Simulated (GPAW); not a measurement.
# Nb3Sn (Pm-3n) in GPAW: further runs

One crystal, Nb3Sn, is run at these levels: PBEsol; tasks: relaxation of cell and atoms.

Everything below comes from runs of GPAW 26.7.0. Logs are shortened: lines on timing, memory, paths and dates and some standing lists are left out, and cuts for length are marked. The log counts tension as positive stress, the text compression.

## (1) Starting point

Symmetry: Pm-3n, No. 223, cubic system. Conventional cell: a = 5.282 Å, b = 5.282 Å, c = 5.282 Å, α = 90.00°, β = 90.00°, γ = 90.00°. Around Sn (site symmetry m-3) lie 12 Nb at 2.95 Å. Around Nb (site symmetry -4m2) lie 2 Nb at 2.64 Å and 4 Sn at 2.95 Å.

## (2) Relaxation of cell and atoms, PBEsol, target pressure 5 GPa, at which the enthalpy is minimised

run.py

```python
from ase import Atoms
from ase.filters import FrechetCellFilter
from ase.io import write
from ase.optimize import BFGS
from ase.units import GPa
from gpaw import GPAW, PW, setup_paths

setup_paths.insert(0, '.')

atoms = Atoms(['Sn', 'Sn', 'Nb', 'Nb', 'Nb', 'Nb', 'Nb', 'Nb'],
              cell=[[5.2821, 0.0, 0.0],
                    [0.0, 5.2821, 0.0],
                    [0.0, 0.0, 5.2821]],
              scaled_positions=[[0.5, 0.5, 0.5],
                                [0.0, 0.0, 0.0],
                                [0.0, 0.5, 0.25],
                                [0.0, 0.5, 0.75],
                                [0.5, 0.25, 0.0],
                                [0.75, 0.0, 0.5],
                                [0.5, 0.75, 0.0],
                                [0.25, 0.0, 0.5]],
              pbc=True)

calc = GPAW(mode=PW(600),
            xc='PBEsol',
            kpts={'size': (4, 4, 4), 'gamma': True},
            occupations={'name': 'fermi-dirac', 'width': 0.05},
            nbands=88,
            convergence={'density': 1e-05, 'forces': 0.0001},
            maxiter=150,
            txt='gpaw.txt')
atoms.calc = calc
opt = BFGS(FrechetCellFilter(atoms, scalar_pressure=5 * GPa), trajectory='relax.traj', logfile='-')
done = opt.run(fmax=0.02, steps=60)
calc.write('gs.gpw')
write('result.traj', atoms)
print('Converged:', done)
print('Cell:', atoms.cell.cellpar().round(4))
print('Volume:', round(atoms.get_volume(), 4))
print(atoms.get_scaled_positions().round(5))
```

Potentials or basis: PAW data sets generated in the run's folder for this functional, pw.

Run with:

```console
> gpaw-setup -f PBEsol Nb Sn
> OMP_NUM_THREADS=1 python run.py
```

gpaw.txt:

```text
__  _  _
 | _ |_)|_||  |
 |__||  | ||/\| - 26.7.0

Input parameters:
  mode=PW(ecut=600.0),
  convergence={'density': 1e-05, 'forces': 0.0001},
  kpts=MonkhorstPack(size=(4, 4, 4), gamma=True),
  maxiter=150,
  nbands=88,
  occupations=Occupations(name='fermi-dirac', width=0.05),
  xc=XC(name='PBEsol')

Diagonalizing LCAO Hamiltonian
Converting LCAO to pw mode
    .------------.
   /|            |
  / |            |
 *Nb|            |
 |  |            |
 |  |    Sn      |
 |NbNb-----Nb----.
 | /      Nb    /
 |/     Nb     /
 Sn-----------*

Atoms  # Å, Bohr magnetons
|   | symbol |        x |        y |        z |    initial magnetic moments |
|---|--------|----------|----------|----------|-----------------------------|
| 0 |     Sn | 2.641050 | 2.641050 | 2.641050 | ( 0.0000,  0.0000,  0.0000) |
| 1 |     Sn | 0.000000 | 0.000000 | 0.000000 | ( 0.0000,  0.0000,  0.0000) |
| 2 |     Nb | 0.000000 | 2.641050 | 1.320525 | ( 0.0000,  0.0000,  0.0000) |
| 3 |     Nb | 0.000000 | 2.641050 | 3.961575 | ( 0.0000,  0.0000,  0.0000) |
| 4 |     Nb | 2.641050 | 1.320525 | 0.000000 | ( 0.0000,  0.0000,  0.0000) |
| 5 |     Nb | 3.961575 | 0.000000 | 2.641050 | ( 0.0000,  0.0000,  0.0000) |
| 6 |     Nb | 2.641050 | 3.961575 | 0.000000 | ( 0.0000,  0.0000,  0.0000) |
| 7 |     Nb | 1.320525 | 0.000000 | 2.641050 | ( 0.0000,  0.0000,  0.0000) |

Unit cell  # Å
| periodic |        x |        y |        z |  lengths |    angles |
|----------|----------|----------|----------|----------|-----------|
|      yes | 5.282100 | 0.000000 | 0.000000 | 5.282100 | 90.000000 |
|      yes | 0.000000 | 5.282100 | 0.000000 | 5.282100 | 90.000000 |
|      yes | 0.000000 | 0.000000 | 5.282100 | 5.282100 | 90.000000 |

Number of symmetries: 24
Symmetry operations  # r_c * U_cc + t_c -> r_c
|    | kind |            matrix            |
|----|------|------------------------------|
|  0 |  E   |  1, 0, 0,  0, 1, 0,  0, 0, 1 |
|  1 |  σ   |  1, 0, 0,  0, 1, 0,  0, 0,-1 |
|  2 |  σ   |  1, 0, 0,  0,-1, 0,  0, 0, 1 |
|  3 |  C2  |  1, 0, 0,  0,-1, 0,  0, 0,-1 |
|  4 |  C3  |  0, 1, 0,  0, 0, 1,  1, 0, 0 |
|  5 |  S6  |  0, 1, 0,  0, 0, 1, -1, 0, 0 |
|  6 |  S6  |  0, 1, 0,  0, 0,-1,  1, 0, 0 |
|  7 |  C3  |  0, 1, 0,  0, 0,-1, -1, 0, 0 |
|  8 |  C3  |  0, 0, 1,  1, 0, 0,  0, 1, 0 |
[... 218 lines left out ...]
Forces  # eV/Ang
|        x |        y |        z |
|----------|----------|----------|
| -0.00000 | -0.00000 | -0.00000 |  # Sn   0
| -0.00000 |  0.00000 |  0.00000 |  # Sn   1
| -0.00000 |  0.00000 |  0.00000 |  # Nb   2
| -0.00000 |  0.00000 | -0.00000 |  # Nb   3
|  0.00000 |  0.00000 |  0.00000 |  # Nb   4
| -0.00000 |  0.00000 |  0.00000 |  # Nb   5
|  0.00000 | -0.00000 |  0.00000 |  # Nb   6
|  0.00000 |  0.00000 |  0.00000 |  # Nb   7

Interpolating wave functions to new cell
    .------------.
   /|            |
  / |            |
 * Nb            |
 |  |    Sn      |
 |  |            |
 | NNb-----Nb----.
 | /      Nb    /
 |/     Nb     /
 Sn-----------*

Atoms  # Å, Bohr magnetons
|   | symbol |         x |        y |        z |    initial magnetic moments |
|---|--------|-----------|----------|----------|-----------------------------|
| 0 |     Sn |  2.636517 | 2.636517 | 2.636517 | ( 0.0000,  0.0000,  0.0000) |
| 1 |     Sn | -0.000000 | 0.000000 | 0.000000 | ( 0.0000,  0.0000,  0.0000) |
| 2 |     Nb | -0.000000 | 2.636517 | 1.318259 | ( 0.0000,  0.0000,  0.0000) |
| 3 |     Nb | -0.000000 | 2.636517 | 3.954776 | ( 0.0000,  0.0000,  0.0000) |
| 4 |     Nb |  2.636517 | 1.318259 | 0.000000 | ( 0.0000,  0.0000,  0.0000) |
| 5 |     Nb |  3.954776 | 0.000000 | 2.636517 | ( 0.0000,  0.0000,  0.0000) |
| 6 |     Nb |  2.636517 | 3.954776 | 0.000000 | ( 0.0000,  0.0000,  0.0000) |
| 7 |     Nb |  1.318259 | 0.000000 | 2.636517 | ( 0.0000,  0.0000,  0.0000) |

Unit cell  # Å
| periodic |        x |        y |        z |  lengths |    angles |
|----------|----------|----------|----------|----------|-----------|
|      yes | 5.273035 | 0.000000 | 0.000000 | 5.273035 | 90.000000 |
|      yes | 0.000000 | 5.273035 | 0.000000 | 5.273035 | 90.000000 |
|      yes | 0.000000 | 0.000000 | 5.273035 | 5.273035 | 90.000000 |

Number of symmetries: 24
Symmetry operations  # r_c * U_cc + t_c -> r_c
|    | kind |            matrix            |
|----|------|------------------------------|
|  0 |  E   |  1, 0, 0,  0, 1, 0,  0, 0, 1 |
|  1 |  σ   |  1, 0, 0,  0, 1, 0,  0, 0,-1 |
|  2 |  σ   |  1, 0, 0,  0,-1, 0,  0, 0, 1 |
[... 167 lines left out ...]
|iter:   9| |  -77.251448c| -8.61c| -5.71c|-3.29 |
|iter:  10| |  -77.251448c| -9.03c| -6.46c|-4.42c|

Converged in 10 steps
Energy contributions relative to reference atoms: (reference = -958963.478680)

Energy contributions:
  Kinetic:          -0.383277
  Coulomb:         -22.384178
  Zero:             -0.437323
  External:          0.000000
  Xc:              -53.997434
  Entropy:          -0.098470
  Spinorbit:         0.000000
  ----------------------------
  Free energy:     -77.300682
  Extrapolated:    -77.251448
[... 52 lines left out ...]
         Nb
               Sn

         NNb    Nb
                Nb
              Nb
       Sn

Atoms  # Å, Bohr magnetons
|   | symbol |         x |         y |         z |    initial magnetic moments |
|---|--------|-----------|-----------|-----------|-----------------------------|
| 0 |     Sn |  2.598206 |  2.598206 |  2.598206 | ( 0.0000,  0.0000,  0.0000) |
| 1 |     Sn |  0.000000 | -0.000000 | -0.000000 | ( 0.0000,  0.0000,  0.0000) |
| 2 |     Nb | -0.000000 |  2.598206 |  1.299100 | ( 0.0000,  0.0000,  0.0000) |
| 3 |     Nb | -0.000000 |  2.598206 |  3.897311 | ( 0.0000,  0.0000,  0.0000) |
| 4 |     Nb |  2.598206 |  1.299100 |  0.000000 | ( 0.0000,  0.0000,  0.0000) |
| 5 |     Nb |  3.897311 |  0.000000 |  2.598206 | ( 0.0000,  0.0000,  0.0000) |
| 6 |     Nb |  2.598206 |  3.897311 | -0.000000 | ( 0.0000,  0.0000,  0.0000) |
| 7 |     Nb |  1.299100 |  0.000000 |  2.598206 | ( 0.0000,  0.0000,  0.0000) |

Unit cell  # Å
| periodic |         x |         y |        z |  lengths |    angles |
|----------|-----------|-----------|----------|----------|-----------|
|      yes |  5.196411 |  0.000000 | 0.000000 | 5.196411 | 90.000000 |
|      yes | -0.000000 |  5.196411 | 0.000000 | 5.196411 | 90.000000 |
|      yes | -0.000000 | -0.000000 | 5.196411 | 5.196411 | 90.000000 |

Number of symmetries: 24
Symmetry operations  # r_c * U_cc + t_c -> r_c
|    | kind |            matrix            |
|----|------|------------------------------|
|  0 |  E   |  1, 0, 0,  0, 1, 0,  0, 0, 1 |
|  1 |  σ   |  1, 0, 0,  0, 1, 0,  0, 0,-1 |
|  2 |  σ   |  1, 0, 0,  0,-1, 0,  0, 0, 1 |
|  3 |  C2  |  1, 0, 0,  0,-1, 0,  0, 0,-1 |
|  4 |  C3  |  0, 1, 0,  0, 0, 1,  1, 0, 0 |
|  5 |  S6  |  0, 1, 0,  0, 0, 1, -1, 0, 0 |
|  6 |  S6  |  0, 1, 0,  0, 0,-1,  1, 0, 0 |
|  7 |  C3  |  0, 1, 0,  0, 0,-1, -1, 0, 0 |
|  8 |  C3  |  0, 0, 1,  1, 0, 0,  0, 1, 0 |
[... 150 lines left out ...]
SCF iterations
|iter     | |      energy | eigst |  dens |force |
|---------|-|-------------|-------|-------|------|
|iter:   1| |  -77.584096 | -0.59 |       |      |
|iter:   2| |  -77.512100 | -2.41 | -1.66 |      |
|iter:   3| |  -77.196026 | -2.18 | -1.71 |      |
|iter:   4| |  -77.198938 | -3.25 | -2.50 |      |
|iter:   5| |  -77.201667c| -4.46 | -3.03 |      |
|iter:   6| |  -77.202341c| -4.67 | -3.35 |      |
|iter:   7| |  -77.202340c| -6.01 | -4.13 |      |
|iter:   8| |  -77.202337c| -7.17 | -4.55 |      |
|iter:   9| |  -77.202337c| -7.58c| -5.19c|      |
|iter:  10| |  -77.202337c| -7.96c| -5.51c|-3.08 |
|iter:  11| |  -77.202337c| -8.27c| -6.15c|-4.27c|

Converged in 11 steps
Energy contributions relative to reference atoms: (reference = -958963.478680)

Energy contributions:
  Kinetic:          25.641607
  Coulomb:         -42.593242
  Zero:             -0.510055
  External:          0.000000
  Xc:              -59.695152
  Entropy:          -0.090989
  Spinorbit:         0.000000
  ----------------------------
  Free energy:     -77.247831
  Extrapolated:    -77.202337
[... 28 lines left out ...]
No gap
No difference between direct/indirect transitions

Stress tensor  # eV/Ang^3
|         x |         y |         z |
|-----------|-----------|-----------|
| -0.033743 |  0.000000 |  0.000000 |
|  0.000000 | -0.033743 |  0.000000 |
|  0.000000 |  0.000000 | -0.033743 |

Forces  # eV/Ang
|        x |        y |        z |
|----------|----------|----------|
|  0.00000 |  0.00000 |  0.00000 |  # Sn   0
|  0.00000 | -0.00000 | -0.00000 |  # Sn   1
|  0.00000 |  0.00000 |  0.00003 |  # Nb   2
|  0.00000 |  0.00000 | -0.00003 |  # Nb   3
|  0.00000 |  0.00003 |  0.00000 |  # Nb   4
| -0.00003 |  0.00000 |  0.00000 |  # Nb   5
|  0.00000 | -0.00003 |  0.00000 |  # Nb   6
|  0.00003 |  0.00000 |  0.00000 |  # Nb   7

Interpolating wave functions to new cell

         Nb
               Sn

         NNb    Nb
                Nb
              Nb
       Sn

Atoms  # Å, Bohr magnetons
|   | symbol |         x |         y |         z |    initial magnetic moments |
|---|--------|-----------|-----------|-----------|-----------------------------|
| 0 |     Sn |  2.600075 |  2.600075 |  2.600075 | ( 0.0000,  0.0000,  0.0000) |
| 1 |     Sn |  0.000000 | -0.000000 | -0.000000 | ( 0.0000,  0.0000,  0.0000) |
| 2 |     Nb | -0.000000 |  2.600075 |  1.300035 | ( 0.0000,  0.0000,  0.0000) |
| 3 |     Nb | -0.000000 |  2.600075 |  3.900114 | ( 0.0000,  0.0000,  0.0000) |
| 4 |     Nb |  2.600075 |  1.300035 | -0.000000 | ( 0.0000,  0.0000,  0.0000) |
| 5 |     Nb |  3.900114 |  0.000000 |  2.600075 | ( 0.0000,  0.0000,  0.0000) |
| 6 |     Nb |  2.600075 |  3.900114 | -0.000000 | ( 0.0000,  0.0000,  0.0000) |
| 7 |     Nb |  1.300035 |  0.000000 |  2.600075 | ( 0.0000,  0.0000,  0.0000) |

Unit cell  # Å
| periodic |         x |         y |         z |  lengths |    angles |
|----------|-----------|-----------|-----------|----------|-----------|
|      yes |  5.200149 |  0.000000 | -0.000000 | 5.200149 | 90.000000 |
|      yes | -0.000000 |  5.200149 |  0.000000 | 5.200149 | 90.000000 |
|      yes |  0.000000 | -0.000000 |  5.200149 | 5.200149 | 90.000000 |

Number of symmetries: 24
Symmetry operations  # r_c * U_cc + t_c -> r_c
|    | kind |            matrix            |
|----|------|------------------------------|
|  0 |  E   |  1, 0, 0,  0, 1, 0,  0, 0, 1 |
|  1 |  σ   |  1, 0, 0,  0, 1, 0,  0, 0,-1 |
|  2 |  σ   |  1, 0, 0,  0,-1, 0,  0, 0, 1 |
|  3 |  C2  |  1, 0, 0,  0,-1, 0,  0, 0,-1 |
|  4 |  C3  |  0, 1, 0,  0, 0, 1,  1, 0, 0 |
|  5 |  S6  |  0, 1, 0,  0, 0, 1, -1, 0, 0 |
|  6 |  S6  |  0, 1, 0,  0, 0,-1,  1, 0, 0 |
|  7 |  C3  |  0, 1, 0,  0, 0,-1, -1, 0, 0 |
|  8 |  C3  |  0, 0, 1,  1, 0, 0,  0, 1, 0 |
[... 204 lines left out ...]
No gap
No difference between direct/indirect transitions

Stress tensor  # eV/Ang^3
|         x |         y |         z |
|-----------|-----------|-----------|
| -0.031098 |  0.000000 |  0.000000 |
|  0.000000 | -0.031098 |  0.000000 |
|  0.000000 |  0.000000 | -0.031098 |

Forces  # eV/Ang
|        x |        y |        z |
|----------|----------|----------|
| -0.00000 | -0.00000 | -0.00000 |  # Sn   0
|  0.00000 |  0.00000 |  0.00000 |  # Sn   1
| -0.00000 |  0.00000 |  0.00001 |  # Nb   2
| -0.00000 |  0.00000 | -0.00001 |  # Nb   3
|  0.00000 |  0.00001 |  0.00000 |  # Nb   4
| -0.00001 |  0.00000 |  0.00000 |  # Nb   5
|  0.00000 | -0.00001 |  0.00000 |  # Nb   6
|  0.00001 |  0.00000 |  0.00000 |  # Nb   7

# Writing to gs.gpw (mode='')
```

Run time: 5.4 min. Hardware: 1 thread of Intel Xeon Platinum 8259CL at 2.50GHz (Skylake/Cascade Lake), shared host; peak memory 0.4 GiB.

Results:

| Property | Result |
| --- | --- |
| Free energy | -77.2577 eV |
| Relaxed volume | 17.58 Å³/atom |
| Relaxed cell | a = 5.200 Å, b = 5.200 Å, c = 5.200 Å, α = 90.00°, β = 90.00°, γ = 90.00° |
| Space group after relaxing (to 0.05 Å) | Pm-3n (No. 223) |
| Energy change on relaxing (the enthalpy is what falls) | +3.1 meV/atom |
| Ionic steps | 4 |
| Pressure after relaxing | 5.0 GPa |
| Band gap on the k mesh | none (metal or under the smearing width) |

Step by step:
| step | energy change (eV) | largest force (eV/Å) | pressure (GPa) | volume (Å³) |
| --- | --- | --- | --- | --- |
| 1 | 0.0000 | 0.0000 | -3.37 | 147.37 |
| 2 | -0.0142 | 0.0000 | -2.53 | 146.62 |
| 3 | 0.0349 | 0.0000 | 5.41 | 140.32 |
| 4 | 0.0252 | 0.0000 | 4.98 | 140.62 |

Final structure:
```cif
data_structure
_symmetry_space_group_name_H-M 'P 1'
_symmetry_Int_Tables_number 1
_cell_length_a 5.2001
_cell_length_b 5.2001
_cell_length_c 5.2001
_cell_angle_alpha 90.000
_cell_angle_beta 90.000
_cell_angle_gamma 90.000
_cell_volume 140.62
loop_
_atom_site_label
_atom_site_type_symbol
_atom_site_fract_x
_atom_site_fract_y
_atom_site_fract_z
_atom_site_occupancy
Sn1 Sn 0.50000 0.50000 0.50000 1
Sn2 Sn 0.00000 0.00000 0.00000 1
Nb1 Nb 0.00000 0.50000 0.25000 1
Nb2 Nb 0.00000 0.50000 0.75000 1
Nb3 Nb 0.50000 0.25000 0.00000 1
Nb4 Nb 0.75000 0.00000 0.50000 1
Nb5 Nb 0.50000 0.75000 0.00000 1
Nb6 Nb 0.25000 0.00000 0.50000 1
```

Levels at points of the mesh, in eV from the Fermi level:
| k point | band 51 | band 52 | band 53 | band 54 | band 55 | band 56 | band 57 | band 58 |
| --- | --- | --- | --- | --- | --- | --- | --- | --- |
| (0.00, 0.00, 0.00) | -0.60 | -0.60 | -0.09 | -0.09 | 2.48 | 2.48 | 2.48 | 2.74 |
| (0.50, 0.00, 0.00) | -0.93 | -0.93 | -0.37 | -0.37 | 1.60 | 1.60 | 2.26 | 2.26 |
| (0.50, 0.50, 0.00) | 0.10 | 0.10 | 0.23 | 0.57 | 0.65 | 0.65 | 0.76 | 0.86 |
| (0.50, 0.50, 0.50) | -0.04 | -0.04 | 0.13 | 0.13 | 0.13 | 0.13 | 0.13 | 0.13 |

Caveat: the real-space grid changes only in steps as the cell moves.

## (3) Relaxation of cell and atoms, PBEsol, target pressure 10 GPa, at which the enthalpy is minimised

Edit run.py of step 2 so:

```diff
@@ -32,3 +32,3 @@
 atoms.calc = calc
-opt = BFGS(FrechetCellFilter(atoms, scalar_pressure=5 * GPa), trajectory='relax.traj', logfile='-')
+opt = BFGS(FrechetCellFilter(atoms, scalar_pressure=10 * GPa), trajectory='relax.traj', logfile='-')
 done = opt.run(fmax=0.02, steps=60)
```

Potentials or basis: PAW data sets generated in the run's folder for this functional, pw.

Run with:

```console
> gpaw-setup -f PBEsol Nb Sn
> OMP_NUM_THREADS=1 python run.py
```

It took 5.5 min on 1 thread of Intel Xeon Platinum 8259CL at 2.50GHz (Skylake/Cascade Lake), shared host; peak memory 0.39 GiB.

It converged, with:

```yaml
Free_energy: -77.1010 eV
Relaxed_volume: 17.16 Å³/atom
Relaxed_cell: a = 5.158 Å, b = 5.158 Å, c = 5.158 Å, α = 90.00°, β = 90.00°, γ = 90.00°
Space_group_after_relaxing_to_0.05_Å: Pm-3n (No. 223)
Energy_change_on_relaxing_the_enthalpy_is_what_falls: +22.5 meV/atom
Ionic_steps: 4
Pressure_after_relaxing: 9.9 GPa
Band_gap_on_the_k_mesh: none (metal or under the smearing width)
```

The path:
```
step  energy change (eV)  largest force (eV/Å)  pressure (GPa)  volume (Å³)
   1              0.0000                0.0000           -3.37       147.37
   2             -0.0208                0.0000           -2.02       146.17
   3              0.2235                0.0001           10.99       136.60
   4              0.1802                0.0000            9.94       137.26
```

Final structure:
```yaml
crystal:
  lattice:
    - [5.15839, 0.00000, 0.00000]
    - [0.00000, 5.15839, 0.00000]
    - [0.00000, 0.00000, 5.15839]
  atoms:
    - { symbol: Sn, position: [0.50000, 0.50000, 0.50000] }
    - { symbol: Sn, position: [0.00000, 0.00000, 0.00000] }
    - { symbol: Nb, position: [0.00000, 0.50000, 0.25000] }
    - { symbol: Nb, position: [0.00000, 0.50000, 0.75000] }
    - { symbol: Nb, position: [0.50000, 0.25000, 0.00000] }
    - { symbol: Nb, position: [0.75000, 0.00000, 0.50000] }
    - { symbol: Nb, position: [0.50000, 0.75000, 0.00000] }
    - { symbol: Nb, position: [0.25000, 0.00000, 0.50000] }
```

Levels at points of the mesh, in eV from the Fermi level:
```csv
k point,band 52,band 53,band 54,band 55,band 56,band 57
"(0.00, 0.00, 0.00)",-0.62,-0.09,-0.09,2.54,2.54,2.54
"(0.50, 0.00, 0.00)",-0.97,-0.36,-0.36,1.66,1.66,2.31
"(0.50, 0.50, 0.00)",0.10,0.27,0.57,0.69,0.69,0.77
"(0.50, 0.50, 0.50)",-0.05,0.16,0.16,0.16,0.16,0.16
```

Caveat: the real-space grid changes only in steps as the cell moves.

## (4) Relaxation of cell and atoms, PBEsol, target pressure 20 GPa, at which the enthalpy is minimised

Edit run.py of step 3 so:

```diff
@@ -32,3 +32,3 @@
 atoms.calc = calc
-opt = BFGS(FrechetCellFilter(atoms, scalar_pressure=10 * GPa), trajectory='relax.traj', logfile='-')
+opt = BFGS(FrechetCellFilter(atoms, scalar_pressure=20 * GPa), trajectory='relax.traj', logfile='-')
 done = opt.run(fmax=0.02, steps=60)
```

Run with:

```console
> gpaw-setup -f PBEsol Nb Sn
> OMP_NUM_THREADS=1 python run.py
```

Wall time 6.6 min (1 thread of Intel Xeon Platinum 8259CL at 2.50GHz (Skylake/Cascade Lake), shared host); peak memory 0.46 GiB.

Results (log left out):

```
Free energy                                            : -76.5628 eV
Relaxed volume                                         : 16.43 Å³/atom
Relaxed cell                                           : a = 5.085 Å, b = 5.085 Å, c = 5.085 Å, α = 90.00°, β = 90.00°, γ = 90.00°
Space group after relaxing (to 0.05 Å)                 : Pm-3n (No. 223)
Energy change on relaxing (the enthalpy is what falls) : +89.5 meV/atom
Ionic steps                                            : 5
Pressure after relaxing                                : 20.0 GPa
Band gap on the k mesh                                 : none (metal or under the smearing width)
```

The path:
| step | energy change (eV) | largest force (eV/Å) | pressure (GPa) | volume (Å³) |
| --- | --- | --- | --- | --- |
| 1 | 0.0000 | 0.0000 | -3.37 | 147.37 |
| 2 | -0.0293 | 0.0000 | -0.98 | 145.27 |
| 3 | 0.3655 | 0.0000 | 14.00 | 134.77 |
| 4 | 0.7518 | 0.0000 | 20.53 | 131.17 |
| 5 | 0.7161 | 0.0000 | 19.99 | 131.45 |

Final structure:
```yaml
crystal:
  lattice:
    - [5.08461, 0.00000, 0.00000]
    - [0.00000, 5.08461, 0.00000]
    - [0.00000, 0.00000, 5.08461]
  atoms:
    - { symbol: Sn, position: [0.50000, 0.50000, 0.50000] }
    - { symbol: Sn, position: [0.00000, 0.00000, 0.00000] }
    - { symbol: Nb, position: [0.00000, 0.50000, 0.25000] }
    - { symbol: Nb, position: [0.00000, 0.50000, 0.75000] }
    - { symbol: Nb, position: [0.50000, 0.25000, 0.00000] }
    - { symbol: Nb, position: [0.75000, 0.00000, 0.50000] }
    - { symbol: Nb, position: [0.50000, 0.75000, 0.00000] }
    - { symbol: Nb, position: [0.25000, 0.00000, 0.50000] }
```

Levels at points of the mesh, in eV from the Fermi level:
```csv
k point,band 52,band 53,band 54,band 55,band 56,band 57
"(0.00, 0.00, 0.00)",-0.66,-0.10,-0.10,2.65,2.65,2.65
"(0.50, 0.00, 0.00)",-1.05,-0.33,-0.33,1.78,1.78,2.40
"(0.50, 0.50, 0.00)",0.13,0.35,0.57,0.76,0.76,0.79
"(0.50, 0.50, 0.50)",-0.08,0.21,0.21,0.21,0.21,0.21
```

Caveat: the real-space grid changes only in steps as the cell moves.

[end of part 1 of 2]
